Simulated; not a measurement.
# YbAl3 (Pm-3m): a series of runs

The runs below take YbAl3 through phonons, elastic constants, with PBEsol.

Everything below comes from runs of the program. Logs are shortened: lines on timing, memory, paths and dates and some standing lists are left out, and cuts for length are marked.

**1. The structure**

The structure is cubic, space group Pm-3m (No. 221). Conventional cell: a = 4.292 Å, b = 4.292 Å, c = 4.292 Å, α = 90.00°, β = 90.00°, γ = 90.00°. Around Yb (site symmetry m-3m) lie 12 Al at 3.03 Å. Al (site symmetry 4/mmm) has 4 Yb at 3.03 Å and 8 Al at 3.03 Å as nearest neighbours.

The cell comes from a database or a generator and needn't be the stable form of this composition.

**2. Phonons, PBEsol, collinear spin, ferromagnetic start**

The input, input.yaml:

```yaml
crystal:
  lattice:
    - [4.2921, 0.0, 0.0]
    - [0.0, 4.2921, 0.0]
    - [0.0, 0.0, 4.2921]
  atoms:
    - { symbol: Yb, position: [0.0, 0.0, 0.0], spin: 1.0 }
    - { symbol: Al, position: [0.5, 0.0, 0.5] }
    - { symbol: Al, position: [0.5, 0.5, 0.0] }
    - { symbol: Al, position: [0.0, 0.5, 0.5] }
hamiltonian:
  xc: pbesol
  pseudopotentials: { kind: paw }
magnetization:
  spin_polarized: true
kpoints:
  mp_grid: { grid: [6, 6, 6] }
scf:
  occupations: { method: fermi_dirac, width: 0.05 }
phonons:
  method: dfpt
```

Potentials or basis: built-in PAW.

Launch:

```
> dft run input.yaml --threads 2 --pin off --max-ram 5632MiB --backend cpu --events-out ev --progress --plain --runs-dir out
```

Standard output:

```text
Warning: where an SCF of this run starts from atoms to list the orders of its open shells, Yb (site 0, from 0) starts with 0.44 μB on its 4f shell and 0.44 μB on its 5d shell, in the place of the 1.00 μB that the deck gives it: its open shells can hold no more by Hund's first rule. To start from spheres of the given moment, type scf.initial_density.shell_occupations: []
Warning: RAYON_NUM_THREADS=2 ignored (pool sized by the plan → 2); use --threads N
zone centre: on kpoints.mp_grid the ground state, and the responses unless they are solved on pairs of k-points, stand on 64 of the mesh's 216 k-points, reduced under 8 symmetry operations, with k and −k counted as one. Each operation leaves every solved displacement unchanged or reverses it
Engine: dft, x86_64-unknown-linux-gnu
Pseudopotentials: kind: paw
Pseudopotential: Yb, paw, valence charge 24, recommended cutoff 420 eV (normal), Yb.paw
Pseudopotential: Al, paw, valence charge 3, recommended cutoff 420 eV (normal), Al.paw
Functional definition: PBEsol
  exchange = pbesol_x
  correlation = pbesol_c
Crystal: 4 atoms, lattice volume = 79.070 Å³
Basis set: ecut = 420 eV, 1551 PW (Γ), exchange–correlation on 60×60×60 points (8 copies of the dense FFT grid, shifted against one another)
Bands: 21, of which v1, the nominal top of the filled ones, is band 17 counted from 1 (16 counted from 0)
Symmetry: 48 space group operations
Space group: Pm-3m (ITA 221), of the structure as read, at distance tolerance 4.3e-5 Å
Magnetic group: BNS 221.92 (UNI 1594), of the structure as read, at distance tolerance 4.3e-5 Å
k-points: 20 of 216
Non-local potential: Yb, projectors of the file, l = 0: 3, l = 1: 2, l = 2: 2, l = 3: 3
Non-local potential: Al, projectors of the file, l = 0: 2, l = 1: 2, l = 2: 1
PAW form: soft (Blöchl's): semilocal exchange-correlation on the pseudo side does not see the compensation charge
PAW frozen core: Yb, regenerated for the run's functional, and the local potential with it (the file was generated under x = pbe(κ = 0.804, μ = 0.2195149727645171), c = pbe(β = 0.06672455060314922))
PAW frozen core: Al, regenerated for the run's functional, and the local potential with it (the file was generated under x = pbe(κ = 0.804, μ = 0.2195149727645171), c = pbe(β = 0.06672455060314922))
PAW one-centre angular grid: Yb, 590 points (default); XC on 64 Gauss nodes
PAW one-centre angular grid: Al, 110 points (default); XC on 64 Gauss nodes
Initial density: superposition of atomic densities (chi_scale 0.1, normalization cell)
Starting moments: Σ|m| = 1 μB on 1 of 4 sites
Initial wavefunctions: pseudopotential atomic-orbital guess
Functional: x = pbesol(κ = 0.804, μ = 0.12345679012345678), c = pbesol(β = 0.046)
SCF 1 converged in 11 iterations: F = -15251.568564 eV  dr2 = 2.91e-8
k-points: 64 of 216 (irreducible under 8 space group operations)
Initial density: read from a saved state, or passed on in memory by an earlier SCF of this step, an earlier step, the calling program or the single point that the run made first
Stability of the state it starts from, as read at its close in the collinear treatment: not read negative (Ritz values of 1 − χ₀K, real part plus size of imaginary part, from 0.78 to 1.0, by its mixing steps under the symmetry group of the SCF that read it); its run was given moments
iter 1 solved again at ethr=4.22e-7 eV; its pass at ethr=3.10e-3 eV (dr2=1.39e-4 eV) is discarded
SCF iter   1: F=—  HF=-15251.568564 eV  |F-HF|=—  |Δ(HF+E_count)|=         —  Δρ=3.02e-6 (↑3.02e-6 ↓3.02e-6)  dr2=2.30e-8  dr2_m=0.00e0  M=0.000 μB ∫|m|=0.000 μB  β_m=0.30  ethr=4.22e-7  ⟨swp⟩=3.2  Hψ=10809  notcnv=0
eigensolver tolerance schedule: the retry pair's looser diagonalisation over-reported the residual by 6058.89 of it (diagonalisation noise at 4.70 of the residual, at the tolerance the schedule requests for it); recorded, not acted on — ethr = c·dr2/N_el stays at c = 1.0e-1
preconditioner: auto → Kerker (q_TF=auto, 2.359 Å⁻¹)  [metal: Δε(μ)=0.161 eV  Ē_g=4.235 eV  σ=0.050 eV  W_gap=0.48  n_scr=18 (ndim 8)  ℏωp=20.9 eV  f_vac=0.000  D(μ)=2.14/eV (n_scr^D=18)]
spin=Collinear: Kerker preconditioning applied to the charge; magnetization (m = ρ↑ − ρ↓) channel mixes plain (no charge-response kernel on spin).
SCF iter   2: F=—  HF=-15251.568564 eV  |F-HF|=—  |Δ(HF+E_count)|=   3.91e-7  Δρ=7.26e-6 (↑7.26e-6 ↓7.26e-6)  dr2=1.50e-7  dr2_m=0.00e0  M=0.000 μB ∫|m|=0.000 μB  β_m=0.30  ethr=6.96e-11  ⟨swp⟩=3.5  Hψ=3428  notcnv=0
SCF iter   3: F=—  HF=-15251.568564 eV  |F-HF|=—  |Δ(HF+E_count)|=   1.40e-8  Δρ=5.68e-7 (↑5.68e-7 ↓5.68e-7)  dr2=1.26e-9  dr2_m=0.00e0  M=0.000 μB ∫|m|=0.000 μB  β_m=0.65  ethr=6.96e-11  ⟨swp⟩=2.0  Hψ=1839  notcnv=0
SCF iter   4: F=—  HF=-15251.568564 eV  |F-HF|=—  |Δ(HF+E_count)|=  5.07e-10  Δρ=1.70e-6 (↑1.70e-6 ↓1.70e-6)  dr2=8.63e-9  dr2_m=0.00e0  M=0.000 μB ∫|m|=0.000 μB  β_m=0.65  ethr=3.81e-12  ⟨swp⟩=2.1  Hψ=2143  notcnv=0
SCF iter   5: F=—  HF=-15251.568564 eV  |F-HF|=—  |Δ(HF+E_count)|=  6.66e-10  Δρ=1.37e-7 (↑1.37e-7 ↓1.37e-7)  dr2=5.78e-11  dr2_m=0.00e0  M=0.000 μB ∫|m|=0.000 μB  β_m=0.82  ethr=3.81e-12  ⟨swp⟩=2.1  Hψ=1896  notcnv=0
SCF iter   6: F=-15251.568564 eV  HF=-15251.568564 eV  |F-HF|=0.00e0  |Δ(HF+E_count)|=  3.64e-11  Δρ=2.02e-8 (↑2.02e-8 ↓2.02e-8)  dr2=1.20e-12  dr2_m=0.00e0  M=0.000 μB ∫|m|=0.000 μB  ethr=1.00e-12  ⟨swp⟩=5.1  Hψ=7068  notcnv=0
SCF 2 converged in 6 iterations: F = -15251.568564 eV  dr2 = 1.20e-12
DFPT response loops at Γ: preconditioner auto → Kerker (q_TF=auto, 2.359 Å⁻¹) (partly filled bands, converged f_vac=0.000); β = 1.00, the filter's whole step (`scf.mixing.beta` (0.30) is not read by the response loops under this deck's `scf.mixing.preconditioner`; to damp them name `kerker` or `kerker_dos`, under which they read `scf.mixing.beta`, and type it under 1.00, their step now; both keys bind the ground state too); Broyden in place of MSR1
SCF converged after 6 iterations
Magnetization: 0.0000 μB (16.5000 up, 16.5000 down)
Absolute magnetization: 0.0000 μB (∫|ρ↑−ρ↓|)
Spin contamination: 0.0000 ħ² per cell (⟨S²⟩ above its minimum at these occupations)
Per-site moments (μB) at R_I (Å): [(0.0, 1.2519263689064468), (0.0, 1.2519263689064468), (0.0, 1.2519263689064468), (0.0, 1.2519263689064468)]
Free energy (F): -15251.568564 eV
Harris-Foulkes:  -15251.568564 eV  (|F-HF|=0.00e0)
Internal energy: -15251.548290 eV  (E = F + TS)
E sigma→0 (E₀):  -15251.558427 eV
Entropy (-TS):   -0.020273 eV (-5.068 meV/atom)
Fermi energy:    9.263682 eV
--- Per-component energies (eV) ---
  E_band       = 20.310449
  E_kinetic    = 429.839890
  E_local      = -7260.563401  (includes V_loc(G=0)·N_el)
  E_nonlocal   = 567.961218
  E_hartree    = 3229.238264
  E_xc         = -282.980081
  E_vxc        = -293.874789  (∫ρ·V_xc dr)
  E_paw        = -8591.384064  (= ΣΔE_a)
  E_vpaw       = 118.470925  (= ΣTr[D̂ρ^β])
  E_aug_tail   = -0.000005  (compensation charges beyond the density's cutoff)
  E_ewald      = -3344.846724
  E_core_change = 1.186611  (= ΣΔE_core)
  E_smearing   = -0.020273  (= −TS)
  E_closure    = 0.000000  (closes the sum)
  Σ components = -15251.568564   (vs F -15251.568564, Δ=0.00e0)
--- Band table (eV; the first three rows and the last of 128) ---
  k-point 0 ↑: bands = ["-41.7787", "-14.0807", "-14.0807", "-14.0807", "0.2867", "7.0271", "7.0271", "8.0148", "8.0148", "8.0148", "8.8264", "8.8264", "8.8264", "8.8965", "9.0997", "9.0997", "9.0997", "10.9507", "12.0835", "12.0835", "12.0835"]
  k-point 1 ↑: bands = ["-41.7785", "-14.0957", "-14.0795", "-14.0795", "0.5408", "5.7601", "7.2274", "8.0460", "8.0460", "8.5860", "8.8198", "8.8275", "8.8275", "8.8921", "9.0608", "9.0608", "9.2603", "11.5847", "11.5847", "11.9950", "12.2164"]
  k-point 2 ↑: bands = ["-41.7781", "-14.1254", "-14.0770", "-14.0770", "1.2759", "4.0246", "7.7965", "8.1119", "8.1119", "8.7802", "8.8126", "8.8221", "8.8221", "8.8836", "8.9611", "8.9611", "10.1953", "10.8712", "11.1055", "11.1055", "12.5303"]
  k-point 63 ↓: bands = ["-41.7766", "-14.1230", "-14.1230", "-14.1230", "4.9202", "4.9202", "4.9202", "5.6171", "7.3550", "7.3550", "7.3550", "8.8871", "8.8871", "8.8871", "8.9174", "8.9174", "8.9174", "8.9566", "10.4058", "14.4757", "14.4757"]
--- Phonons (Γ-DFPT): 3 representative perturbations + reference, on 64 of 216 k-points (Σ response iterations 9) ---
  k mesh reduced under 8 symmetry operations, with k and −k counted as one. Each operation leaves every solved displacement unchanged or reverses it
  ASR residual: 6.996e-5 → 0.000e0 eV/Å²; symmetrization residual: 2.525e-6 eV/Å²
  ASR residual per site (eV/Å²): 7.00e-5 3.88e-5 3.88e-5 3.88e-5
  Γ frequencies (cm⁻¹): 0.00 0.00 0.00 154.40 154.40 154.40 212.73 212.73 212.73 235.16 235.16 235.16
  non-analytic LO–TO correction: not included (Born effective charges unavailable; polar crystals: no LO–TO splitting at Γ)
```

Wall time 28 s (2 threads of Intel Xeon Platinum 8488C (Sapphire Rapids), shared host); peak memory 0.95 GiB.

Results:

- Free energy: -15251.5686 eV
- Band gap on the k mesh: none (metal or under the smearing width)
- Net moment: 0.00 μB per cell
- Absolute moment: 0.00 μB per cell
- Highest phonon frequency at Γ: 235 cm⁻¹

Phonon frequencies in cm⁻¹ (negative: imaginary):
```csv
q point,frequencies
"(0.000, 0.000, 0.000)",0 0 0 154 154 154 213 213 213 235 235 235
```

Caveat: spin-orbit coupling is left out, which moves the levels of the heavy elements; without U or exact exchange the f levels are misplaced, which can close gaps and shift moments and volumes; the PAW data sets come from PBE, with cores solved anew for the run's functional, which leaves a small shift of forces and pressure. The state reached can hang on the start; a lower one may exist.

**3. Elastic constants, PBEsol, collinear spin, ferromagnetic start**

input.yaml: that of step 2 with these lines changed.

```diff
@@ -19,3 +19,7 @@
   occupations: { method: fermi_dirac, width: 0.05 }
-phonons:
-  method: dfpt
+output:
+  forces: true
+  stress: true
+elastic:
+  mode: clamped_ion
+  stencil: two_point
```

Potentials or basis: built-in PAW.

Launch:

```
> dft run input.yaml --threads 2 --pin off --max-ram 5632MiB --backend cpu --events-out ev --progress --plain --runs-dir out
```

Run time: 15 s. Hardware: 2 threads of Intel Xeon Platinum 8488C (Sapphire Rapids), shared host; peak memory 0.52 GiB.

It converged, with:

| Quantity | Value |
| --- | --- |
| Free energy | -15251.5686 eV |
| Pressure | -5.0 GPa |
| Band gap on the k mesh | none (metal or under the smearing width) |
| Net moment | 0.00 μB per cell |
| Absolute moment | 0.00 μB per cell |
| Clamped-ion elastic constants C11, C12, C44 | 128, 15, 62 GPa |
| Voigt bulk modulus | 53 GPa |

Levels at points of the mesh, in eV from the Fermi level:
Spin up:
```csv
k point,band 14,band 15,band 16,band 17,band 18,band 19
"(0.00, 0.00, 0.00)",-0.37,-0.16,-0.16,-0.16,1.69,2.82
"(0.00, 0.00, -0.50)",-0.38,-0.35,-0.35,0.77,1.71,1.71
"(0.00, -0.50, -0.50)",-0.37,-0.34,0.16,0.16,1.62,1.95
"(-0.50, -0.50, -0.50)",-0.38,-0.35,-0.35,-0.35,-0.31,1.14
```
Spin down:
| k point | band 13 | band 14 | band 15 | band 16 | band 17 | band 18 | band 19 | band 20 |
| --- | --- | --- | --- | --- | --- | --- | --- | --- |
| (0.00, 0.00, 0.00) | -0.44 | -0.37 | -0.16 | -0.16 | -0.16 | 1.69 | 2.82 | 2.82 |
| (0.00, 0.00, -0.50) | -0.43 | -0.38 | -0.35 | -0.35 | 0.77 | 1.71 | 1.71 | 2.06 |
| (0.00, -0.50, -0.50) | -0.37 | -0.37 | -0.34 | 0.16 | 0.16 | 1.62 | 1.95 | 3.53 |
| (-0.50, -0.50, -0.50) | -0.38 | -0.38 | -0.35 | -0.35 | -0.35 | -0.31 | 1.14 | 5.21 |

Elastic tensor in Voigt notation (GPa, ions clamped, in the Cartesian axes of the cell as first typed):
```
128  15  15   0   0   0
 15 128  15   0   0   0
 15  15 128   0   0   0
  0   0   0  62   0   0
  0   0   0   0  62   0
  0   0   0   0   0  62
```

Caveat: the cell is more than 3 GPa from zero pressure, which shifts response properties; elastic constants of metals need much finer meshes, so these are rough; spin-orbit coupling is left out, which moves the levels of the heavy elements; without U or exact exchange the f levels are misplaced, which can close gaps and shift moments and volumes; the PAW data sets come from PBE, with cores solved anew for the run's functional, which leaves a small shift of forces and pressure.
